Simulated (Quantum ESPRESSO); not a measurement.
## WO2 in Quantum ESPRESSO: the effect of magnetic state

Crystal: WO2.

```
W O
1.0
     4.86000    0.00000    0.00000
     0.00000    4.86000    0.00000
     0.00000    0.00000    2.77000
W O
2 4
Cartesian
  0.0000 0.0000 0.0000
  2.4300 2.4300 1.3850
  1.4580 1.4580 0.0000
  0.9720 3.8880 1.3850
  3.4020 3.4020 0.0000
  3.8880 0.9720 1.3850
```

Alike in all runs:

```yaml
Program: Quantum ESPRESSO 7.5
Task: single point
Functional: PBE
Potentials_or_basis: SSSP 1.3 efficiency PBE
Cutoff: 748 eV
Density_cutoff: 5987 eV
k_mesh: 4 × 4 × 7
Occupations: gaussian, width 0.05 eV
Hubbard_terms: W d U = 6 eV
```

```tsv
magnetic state	spin	starting moments	fixed moment	pressure (GPa)	largest force (eV/Å)
nm	no spin polarisation	-	-	26.0	4.55
nm_spin	collinear spin, zero start	[0.0, 0.0, 0.0, 0.0, 0.0, 0.0] μB	0 μB	26.0	4.55
fm	collinear spin, ferromagnetic start	[2.0, 2.0, 0.0, 0.0, 0.0, 0.0] μB	-	?	?
```

Question: What does the run with magnetic state fm give?

Answer: Pressure 39.7 GPa; largest force 2.72 eV/Å.

Caveats: forces of over 1 eV/Å show positions far from the minimum, so gaps and moduli don't describe the material at rest; U without spin polarisation on a metal has little footing (some runs); the total moment is fixed, so each spin has its own Fermi level (some runs); the pressure on the cell as given is tens of GPa (some runs).

Cost: 3 timed runs behind this (PBE+U single point; inputs of 6 atoms) needed 55 s to 2.1 min of wall time each, on 2 MPI ranks of Arm Neoverse V2. Launch command: `OMP_NUM_THREADS=1 mpirun -n 2 pw.x -nk 2 -in pw.in > pw.out`. The hosts were shared, so the times are rough.
